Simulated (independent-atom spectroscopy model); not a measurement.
BaSnF₆: X-ray fluorescence

Material: BaSnF₆, density 5.245 g/cm³ (from a DFT-relaxed cell). Simulated primary fluorescence of a thick homogeneous sample (Sherman equation, xraylib cascade cross sections); no secondary enhancement or detector response. Only a fixed set of main lines is modelled (Kα, Kβ; from Sc Lℓ, Lη, Lα, Lβ1-4,6,15, Lγ1-3; from Gd Mα and Mβ, which are rough), and Siegbahn partners within 80 eV are merged at their weighted mean. Lines under 1 keV or 0.3 % are left out.

Input settings:

```yaml
task: "xrf"
elements: ["Ba", "Sn", "F"]
counts: [1, 1, 6]
density: 5.245   # g/cm^3
photon_energy: 22.163   # keV
incidence_angle: 45   # deg
take_off_angle: 45   # deg
```

Conditions: 22.163 keV photons, incidence 45°, take-off 45° from the surface.

| energy (keV) | assignment | relative intensity | depth (μm) |
| --- | --- | --- | --- |
| 3.045 | Sn Lℓ | 1.4 | 2.2 |
| 3.272 | Sn Lη | 0.59 | 2.7 |
| 3.443 | Sn Lα1,2 | 50.8 | 3.1 |
| 3.663 | Sn Lβ1 | 27.1 | 3.6 |
| 3.734 | Sn Lβ3,4 | 28.2 | 3.7 |
| 3.792 | Sn Lβ6 | 0.49 | 3.9 |
| 3.905 | Sn Lβ2,15 | 8.2 | 4.2 |
| 3.954 | Ba Lℓ | 3.5 | 2.6 |
| 4.132 | Sn Lγ1 | 2.6 | 2.9 |
| 4.331 | Ba Lη | 1.5 | 2.7 |
| 4.376 | Sn Lγ2,3 | 4.1 | 2.7 |
| 4.465 | Ba Lα1,2 | 100.0 | 2.9 |
| 4.827 | Ba Lβ1 | 65.8 | 3.1 |
| 4.897 | Ba Lβ3,4 | 46.4 | 3.2 |
| 4.994 | Ba Lβ6 | 1.0 | 3.4 |
| 5.157 | Ba Lβ2,15 | 20.4 | 3.7 |
| 5.531 | Ba Lγ1 | 10.4 | 3.1 |
| 5.804 | Ba Lγ2,3 | 9.7 | 3.0 |

The depth is the 1/e sampling depth of each line in this geometry.

**Question.** How do the shares of the listed intensity compare with the atomic fractions?

**Answer.** Ba: 67.7 % of the intensity, 12.5 % of the atoms; Sn: 32.3 % of the intensity, 12.5 % of the atoms. Excitation, fluorescence yield and absorption in the matrix differ from line to line. No peak is listed for F (not excited, outside the range or under the cut).
